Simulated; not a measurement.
## How much do the gradients of K2H4Pt depend on the method?

Cell: a Materials Project structure (computed, not necessarily an observed phase), atoms as given.

Space group P4_2/mnm (No. 136); a = 5.5779, c = 8.1116 Å.

| site | Wyckoff | site symmetry | x | y | z |
| --- | --- | --- | --- | --- | --- |
| K | 4d | -4.. | 0.5000 | 0.0000 | 0.2500 |
| H5 | 4f | m.2m | 0.2092 | 0.2092 | 0.0000 |
| H7 | 4e | 2.mm | 0.0000 | 0.0000 | 0.2033 |
| Pt | 2a | m.mm | 0.0000 | 0.0000 | 0.0000 |

One atom of each set is listed.

First run. Level of theory: DFT, PBE, plane waves and PAW, scalar-relativistic, 420 eV cutoff, Γ-centred 6×6×4 k-points, Fermi–Dirac smearing 0.05 eV.

```
site  V_zz (10²¹ V/m²)     η
   K              0.68  0.00
  H5              1.21  0.04
  H7              1.21  0.03
  Pt              70.3  0.01
```

Second run. The same atoms and settings, except that the functional is r2SCAN and the cutoff is 500 eV.

(1) What does the second run give?

Answers

(1) 

```csv
site,V_zz,η,change of V_zz
K,0.71,0.00,+0.03
H5,1.20,0.04,-0.01
H7,1.20,0.04,-0.01
Pt,77.5,0.00,+7.26
```

The largest change of V_zz is on Pt, from 70.3 to 77.5. In per cent, |V_zz| changes by +5 on K, -1 on H, +10 on Pt (all sites that start above 0.5).

Spin–orbit coupling is left out, which by the program's warning shifts gradients at and beside heavy atoms such as Pt by some per cent, and by up to a factor of two.
For the second run: With these PAW files V_zz is typically within 2 to 3 % of all-electron values, but misses above 10 % occur on Pt.

Run times: of two timed runs behind this (inputs of 14 atoms), the shorter took 33 s of wall time and the longer 68 s, on one thread of Arm Neoverse V2. Launch command: `dft run input.yaml --threads 1 --pin off --max-ram 2560MiB --backend cpu --events-out ev --progress --plain --runs-dir out`. The hosts were shared with other jobs. The program was a development build.
